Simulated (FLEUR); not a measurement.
## EuO under changes of volume

One of the cells (17.013 Å³/atom); the others are scaled copies at fixed shape and fractional positions:

```
CELL_PARAMETERS angstrom
0.00000 2.57195 2.57195
2.57195 0.00000 2.57195
2.57195 2.57195 0.00000
ATOMIC_POSITIONS crystal
Eu 0.00000 0.00000 0.00000
O 0.50000 0.50000 0.50000
```

- Program: FLEUR MaX-R8.1 (later development tree)
- Functional: PBE
- Potentials or basis: all-electron
- Basis: FLAPW
- Kmax: 4.19 1/bohr
- k mesh: 9 × 9 × 9
- Occupations: fermi-dirac, width 0.05 eV
- Spin: collinear spin, ferromagnetic start
- Starting moments: [7.0, 0.0] μB

| volume (Å³/atom) | energy over the lowest point (meV/atom) | moment (μB per cell) |
| --- | --- | --- |
| 15.992 | ? | ? |
| 16.333 | 0.00 | 6.96 |
| 16.673 | 3.25 | 6.97 |
| 17.013 | 9.78 | 6.98 |
| 17.354 | 20.02 | 6.98 |
| 17.694 | 32.99 | 6.99 |
| 18.034 | 48.96 | 6.99 |

Q: What does the run at 15.992 Å³/atom give?

A: Energy over the lowest point 1.37 meV/atom; moment 6.95 μB per cell.

Worked out: A Birch-Murnaghan fit of order 3 (a polynomial in V^(-2/3)) to the other rows has its minimum at 16.22 Å³/atom, just outside them, with B0 = V·E''(V) = 88 GPa (rough, since the energies scatter). It gives 0.66 meV/atom at 15.992 Å³/atom, against the run's 1.37. A straight line through the other rows of the moment, of slope 0.0176 μB per Å³/atom, extrapolates to 6.96 μB, against the run's 6.95.

Energies are extrapolated to zero smearing.

Caveats: a cell with one magnetic atom can't hold antiferromagnetic order, which such compounds often take; without U or exact exchange the f levels are misplaced, which can close gaps and shift moments and volumes.

Run times: 7 timed runs behind this (PBE equation of state; inputs of 2 atoms) needed 58 to 71 s of wall time each (median 63 s), on one thread of Arm Neoverse V2. Launch command: `inpgen -f crystal.txt -profile fastHighL; fleur_MPI`. The hosts were shared with other jobs.
